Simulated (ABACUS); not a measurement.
Crystal: KCl (Sylvite).

```
K Cl
1.0
     0.00000    3.14647    3.14647
     3.14647    0.00000    3.14647
     3.14647    3.14647    0.00000
K Cl
1 1
Direct
  0.00000 0.00000 0.00000
  0.50000 0.50000 0.50000
```

```yaml
Program: ABACUS 3.10.1
Task: relaxation of cell and atoms
Functional: HCTH407
Potentials_or_basis: PseudoDojo NC SR 0.5 PBE stringent
Cutoff: 1007 eV
Density_cutoff: 4027 eV
Basis: plane waves
k_mesh: 6 × 6 × 6
Occupations: fermi-dirac, width 0.05 eV
Spin: no spin polarisation
```

At the start: pressure 3.0 GPa; volume 31.15 Å³/atom.

**Question.** Where does the relaxation end?

**Answer.** Over 4 steps the energy falls by 45.1 meV/atom and the volume is 36.68 Å³/atom (+17.7 %); space group Fm-3m (No. 225, to 0.05 Å).

Step by step:
```tsv
step	energy change (eV)	largest force (eV/Å)	pressure (GPa)	volume (Å³)
1	0.0000	0.0000	3.00	62.30
2	-0.0717	0.0000	1.17	68.00
3	-0.0898	0.0000	0.16	72.53
4	-0.0902	0.0000	0.01	73.35
```

Final structure:
```
K Cl
1.0
     0.00000    3.32249    3.32249
     3.32249    0.00000    3.32249
     3.32249    3.32249    0.00000
K Cl
1 1
Direct
  0.00000 0.00000 0.00000
  0.50000 0.50000 0.50000
```

Caveat: the volume moved by over 15 %; the potentials were made for another functional, which shifts forces and pressure; the volume moved by +18 % from the deposited cell, more than functionals usually miss.

Cost: the HCTH407 cell relaxation behind this (2 atoms in its input) took 42 s of wall time on 4 MPI ranks of Intel Xeon Platinum 8259CL (Skylake/Cascade Lake). The host was shared with other jobs.
